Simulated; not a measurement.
Here is a calculation.

File input.yaml:

```yaml
crystal:
  lattice:
    - [3.8414080139, 0.0, 0.0]
    - [0.0, 3.86271575, 0.0]
    - [-1.8189421445, 0.0, 6.5289594201]
  atoms:
    - { symbol: Ta, position: [0.35046927, 0.0, 0.20868547] }
    - { symbol: Ta, position: [0.64953073, 0.0, 0.79131453] }
    - { symbol: O, position: [0.5, 0.0, 0.5] }
    - { symbol: O, position: [0.81023943, 0.0, 0.12937875] }
    - { symbol: O, position: [0.18976057, 0.0, 0.87062125] }
    - { symbol: O, position: [0.3378757, 0.5, 0.20167071] }
    - { symbol: O, position: [0.6621243, 0.5, 0.79832929] }
hamiltonian:
  xc: pbesol
  pseudopotentials: { kind: paw }
  hubbard: { sites: [{ species: Ta, l: d, u_eff: 8.0 }] }
kpoints:
  mp_grid: { grid: [7, 7, 4] }
  band_path:
    path:
      - [[0.0, 0.0, 0.0], [0.0, 0.0, 0.5], [-0.4568498656, 0.0, 0.7163226273], [-0.5, 0.0, 0.5], [-0.5, 0.5, 0.5], [-0.5431501344, 0.5, 0.2836773727], [-0.5, 0.5, 0.0], [-0.5, 0.0, 0.0], [-0.5431501344, 0.0, 0.2836773727]]
      - [[-0.4568498656, 0.5, 0.7163226273], [0.0, 0.5, 0.5], [0.0, 0.5, 0.0]]
      - [[0.0, 0.0, 0.5], [0.0, 0.5, 0.5]]
    npoints: 10
scf:
  occupations: { method: fermi_dirac, width: 0.05 }
  n_extra_bands: 17
output:
  forces: true
  stress: true
  eigenvalues: true
  fatbands: false
```

Potentials or basis: built-in PAW.

Run with:

```console
$ dft run input.yaml --threads 4 --pin off --max-ram 11264MiB --backend cpu --events-out ev --progress --plain --runs-dir out
```

**Question.** Predict the band gap along the path.

**Answer.** 3.31 eV, indirect (least direct gap 3.97 eV).

**Question.** Predict the pressure.

**Answer.** 3.2 GPa.

Levels at the corners of the path, in eV from the valence-band top:
| point | band 25 | band 26 | band 27 | band 28 | band 29 | band 30 | band 31 | band 32 |
| --- | --- | --- | --- | --- | --- | --- | --- | --- |
| Γ | -1.08 | -0.84 | -0.76 | -0.63 | 3.34 | 3.72 | 3.82 | 4.88 |
| Y | -1.07 | -0.93 | -0.91 | -0.77 | 3.31 | 3.63 | 3.76 | 5.31 |
| H | -1.41 | -1.28 | -0.97 | -0.80 | 3.52 | 4.31 | 4.84 | 5.39 |
| C | -1.45 | -1.23 | -0.98 | -0.78 | 3.57 | 4.13 | 4.73 | 5.34 |
| E | -2.09 | -0.67 | -0.14 | 0.00 | 4.24 | 5.80 | 6.18 | 6.59 |
| M1 | -2.15 | -0.58 | -0.14 | -0.05 | 4.39 | 5.64 | 6.15 | 6.61 |
| A | -2.09 | -0.57 | -0.13 | -0.03 | 4.27 | 5.75 | 6.18 | 6.59 |
| X | -1.35 | -1.35 | -0.98 | -0.80 | 3.55 | 4.18 | 4.85 | 5.33 |
| H1 | -1.41 | -1.28 | -0.97 | -0.80 | 3.52 | 4.31 | 4.84 | 5.39 |
| M | -2.15 | -0.58 | -0.14 | -0.05 | 4.39 | 5.64 | 6.15 | 6.61 |
| D | -2.03 | -1.94 | -1.37 | -0.29 | 5.30 | 5.82 | 6.08 | 6.13 |
| Z | -2.03 | -2.01 | -1.68 | -0.29 | 5.21 | 6.10 | 6.33 | 6.36 |
| Y | -1.07 | -0.93 | -0.91 | -0.77 | 3.31 | 3.63 | 3.76 | 5.31 |
| D | -2.03 | -1.94 | -1.37 | -0.29 | 5.30 | 5.82 | 6.08 | 6.13 |

Caveat: the k mesh misses the band edges, so the gap on the mesh is wider than the one along the path; the pressure holds a Pulay correction of +0.7 GPa for the finite cutoff; spin-orbit coupling is left out, which moves the levels of the heavy elements; the PAW data sets come from PBE, with cores solved anew for the run's functional, which leaves a small shift of forces and pressure.

Run time: the PBEsol+U band structure behind this (7 atoms in its input) needed 8.9 s of wall time on 4 threads of Arm Neoverse V2, with a peak memory of 0.7 GiB. The host was shared, so the time is rough. The program was a development build.
